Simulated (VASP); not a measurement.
The system is CdTe.

```
Cd Te
1.0
     4.63327    0.00000    0.00000
    -2.31663    4.01253    0.00000
     0.00000    0.00000    7.60243
Cd Te
2 2
Direct
  0.33333 0.66667 0.00036
  0.66667 0.33333 0.50036
  0.33333 0.66667 0.37464
  0.66667 0.33333 0.87464
```

Measurements of this composition are mostly on another form, of space group No. 216.

Base run:

| Quantity | Value |
| --- | --- |
| Program | VASP 6.6.1 |
| Functional | PBE |
| Potentials or basis | VASP PAW PBE potentials, release 64 (Cd, Te) |
| Cutoff | 520 eV |
| k mesh | 4 × 4 × 2 |
| Occupations | gaussian, width 0.01 eV |
| Spin | no spin polarisation |

Its results: band gap on the k mesh 0.68 eV, direct; pressure 1.1 GPa; largest force 0.020 eV/Å.

**Question.** The run is repeated on the same cell with these changes: k mesh from 4 × 4 × 2 to 2 × 2 × 1. What comes out?

**Answer.** Band gap on the k mesh 0.62 eV, direct; pressure 2.3 GPa; largest force 0.172 eV/Å.

Caveats: some runs use coarse meshes; spin-orbit coupling is left out, which moves the levels of the heavy elements.

Timing: of two timed runs behind this (PBE single point; inputs of 4 atoms), the shorter needed 12 s of wall time and the longer 27 s, on one MPI rank of Intel Xeon Platinum 8488C (Sapphire Rapids). Launch command: `mpirun -np 1 vasp_std > vasp.out`. The hosts were shared with other jobs, which can slow a run.
